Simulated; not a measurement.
Axial (c/a) deformation path in NaTaN2

The calculation used DFT PBE, scalar-relativistic, plane waves, PAW. Settings: plane waves to 420 eV, k-mesh 12×12×12 (Γ-centred), Gaussian smearing 0.05 eV. Spin–orbit coupling is left out, which matters for the heavy elements here. No spin polarisation. Energies are free energies at this smearing, counted from the undisturbed cell; pressure is positive in compression.

Reference structure (as given, not relaxed at this level; it stands at 3.1 GPa, and it needn't be the usual structure):

```yaml
crystal:
  lattice:
    - [1.56231, 0.90200, 5.63193]
    - [-1.56231, 0.90200, 5.63193]
    - [0.00000, -1.80401, 5.63193]
  atoms:
    - { symbol: Na, position: [0.50000, 0.50000, 0.50000] }
    - { symbol: Ta, position: [0.00000, 0.00000, 0.00000] }
    - { symbol: N, position: [0.73118, 0.73118, 0.73118] }
    - { symbol: N, position: [0.26882, 0.26882, 0.26882] }
```

At fixed volume and fractional coordinates, lengths along (0.000, 0.000, 1.000) are scaled against those across it; ρ is that ratio over its starting value.

```
    ρ  ΔE (meV/atom) pressure (GPa) gap on the mesh (eV)
0.800          268.7            -5.5                  1.07
0.850          152.1               ?                     ?
0.920           43.9            -0.4                  1.53
0.960           11.5             1.3                  1.45
1.000            0.0             3.1                  1.32
1.050           14.1             5.2                  1.12
1.100           58.2               ?                     ?
1.200          228.1            11.6                  0.24
1.300          487.9            15.6                  0.00
```

Where the gap reads zero the k-mesh, chosen for the insulator, is on the coarse side.

(1) Give the withheld values.

## Answers

(1) pressure (GPa) at ρ = 0.850: -3.4; gap on the mesh (eV) at ρ = 0.850: 1.35; pressure (GPa) at ρ = 1.100: 7.4; gap on the mesh (eV) at ρ = 1.100: 0.86.

Run times: 9 of the runs behind this (PBE single point; inputs of 4 atoms) took 6.7 to 8.1 s of wall time each (median 7.1 s), on one thread (processor not recorded). The program was a development build.
